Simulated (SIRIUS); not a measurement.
Crystal: NiI2.

```
I Ni
1.0
     1.94600    1.12352    6.54467
    -1.94600    1.12352    6.54467
     0.00000   -2.24705    6.54467
I Ni
2 1
Direct
  0.75000 0.75000 0.75000
  0.25000 0.25000 0.25000
  0.00000 0.00000 0.00000
```

Base run:

```yaml
Program: SIRIUS 7.12.0
Functional: PBEsol
Potentials_or_basis: all-electron FP-LAPW
Cutoff: 183 eV
Basis: apw+lo standard
k_mesh: 8 × 8 × 8
Occupations: fermi-dirac, width 0.05 eV
Spin: collinear spin, ferromagnetic start
Starting_moments: "[0.0, 0.0, 1.0] μB"
```

Its results: net moment -1.88 μB per cell; largest force 0.967 eV/Å.

**Question.** The run is repeated on the same cell with these changes: functional from PBEsol to LDA. What comes out?

**Answer.** Net moment 0.00 μB per cell; largest force 1.199 eV/Å.

Caveats: forces of over 1 eV/Å show positions far from the minimum, so gaps and moduli don't describe the material at rest (some runs).

Wall-clock times with 3 atoms in the input: PBEsol band structure, 12 min; LDA band structure, 14 min. They ran on one thread of Arm Neoverse V2. The times give a sense of scale, and aren't a controlled comparison. The hosts were shared with other jobs, which can slow a run.
